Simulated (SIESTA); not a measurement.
The system is Ta2O5.

```
Ta O
1.0
     3.67700    0.00000    0.00000
     0.00000    3.89700    0.00000
     0.00000    0.00000    6.21700
Ta O
2 5
Direct
  0.00000 0.00000 0.00000
  0.50000 0.00000 0.50000
  0.00000 0.50000 0.00000
  0.50000 0.00000 0.00000
  0.50000 0.50000 0.50000
  0.00000 0.00000 0.68100
  0.00000 0.00000 0.31900
```

Base run:

| Property | Result |
| --- | --- |
| Program | SIESTA 5.4.2 |
| Functional | LDA |
| Potentials or basis | PseudoDojo 0.4 standard (LDA files) |
| Basis | DZP (energy shift 0.003 Ry; two zetas on semicore shells) |
| Grid cutoff | 800 Ry |
| Energy shift | 0.003 Ry |
| k mesh | 5 × 5 × 4 |
| Occupations | fermi-dirac, width 0.05 eV |
| Spin | no spin polarisation |

Its results: band gap on the k mesh 0.27 eV, indirect (least direct gap 0.39 eV); pressure 1.1 GPa; largest force 0.820 eV/Å.

The run is repeated on the same cell with these changes: functional from LDA to PBEsol; potentials or basis from PseudoDojo 0.4 standard (LDA files) to PseudoDojo 0.4 standard (PBEsol files). What comes out?

Band gap on the k mesh 0.28 eV, indirect (least direct gap 0.44 eV); pressure 6.9 GPa; largest force 0.890 eV/Å.

Caveats: short orbitals over semicore shells can move pressures by several GPa; spin-orbit coupling is left out, which moves the levels of the heavy elements; an odd mesh through Γ misses points on the zone boundary, where band edges often lie; the basis of atomic orbitals isn't converged, which shifts pressures, moduli and gaps.

Wall times with 7 atoms in the input: LDA single point, 82 s; PBEsol single point, 83 s. They ran on one thread of Arm Neoverse V2. The times give a sense of scale, and aren't a controlled comparison. The hosts were shared with other jobs, which can slow a run.
